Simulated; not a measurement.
Relaxing NbH2

The calculation used DFT PBE, scalar-relativistic, plane waves, PAW. Cutoff 420 eV, Γ-centred k mesh, Gaussian smearing, no spin polarisation in the final step.

A relaxed cell is given with its space group left out.

```xyz
3
Lattice="0.0000 2.2800 2.2800 2.2800 0.0000 2.2800 2.2800 2.2800 0.0000" Properties=species:S:1:pos:R:3 pbc="T T T"
Nb    0.0000    0.0000    0.0000
H     1.1400    1.1400    1.1400
H     3.4200    3.4200    3.4200
```

Formation energies are uncorrected and refer to the elements' standard structures at the same level (H₂ as a molecule).

Task: What space group does it have?

Result: Fm-3m (No. 225). Conventional cell: a = 4.560 Å. Around Nb lie 8 H at 1.97 Å; H has 4 Nb at 1.97 Å and 6 H at 2.28 Å.

Task: How far does it lie from the elements in energy?

Result: -0.24 eV/atom.

Task: Is it a metal?

Result: Yes, bands cross the Fermi level on the 18×18×18 mesh.

The final run used a 18×18×18 mesh on its 3-atom cell and 0.10 eV smearing. For metals, differences of a few meV/atom aren't resolved.

Cost: 2 runs of about 0.34 core-minutes in all, on AMD EPYC 7R43 (Zen 3) (shared hosts).